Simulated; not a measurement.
Crystal: CoCl2.

```
CELL_PARAMETERS angstrom
2.92315 -1.78261 0.00000
2.92315 1.78261 0.00000
-0.03467 0.00000 5.85152
ATOMIC_POSITIONS crystal
Co 0.00000 0.00000 0.00000
Cl 0.32144 0.32144 0.22126
Cl 0.67856 0.67856 0.77874
```

The cell comes from a database or a generator and needn't be the stable form of this composition.

Base run:

| Property | Result |
| --- | --- |
| Program | unnamed code |
| Functional | PBE |
| Potentials or basis | built-in PAW |
| Cutoff | 420 eV (not typed: the program's choice for these potentials) |
| k mesh | 7 × 7 × 4 |
| Occupations | fermi-dirac, width 0.05 eV |
| Spin | collinear spin, ferromagnetic start |
| Starting moments | [2.5, 0.0, 0.0] μB |
| Fixed moment | 2.5 μB |

Its results: pressure 3.1 GPa; site moments Co +2.11; Cl +0.12 μB; largest force 0.399 eV/Å.

Q: The run is repeated on the same cell with these changes: fixed moment from 2.5 μB to 2 μB; moments at the start from [2.5, 0.0, 0.0] to [2.0, 0.0, 0.0]. What comes out?

A: Pressure 1.2 GPa; site moments Co +1.74; Cl +0.08 μB; largest force 0.137 eV/Å.

Caveats: this functional lacks dispersion, which binds the layers, so the pressure and a relaxed spacing across them are unreliable; the total moment is fixed, so each spin has its own Fermi level; a cell with one magnetic atom can't hold antiferromagnetic order, which such compounds often take; the thresholds are loose for stress.

Of two timed runs behind this (PBE single point; inputs of 3 atoms), the shorter took 3.4 s of wall time and the longer 3.6 s, on 2 threads of Intel Xeon 6975P-C (Granite Rapids). Launch command: `dft run input.yaml --threads 2 --pin off --max-ram 5632MiB --backend cpu --events-out ev --progress --plain --runs-dir out`. The hosts were shared with other jobs. The program was a development build.
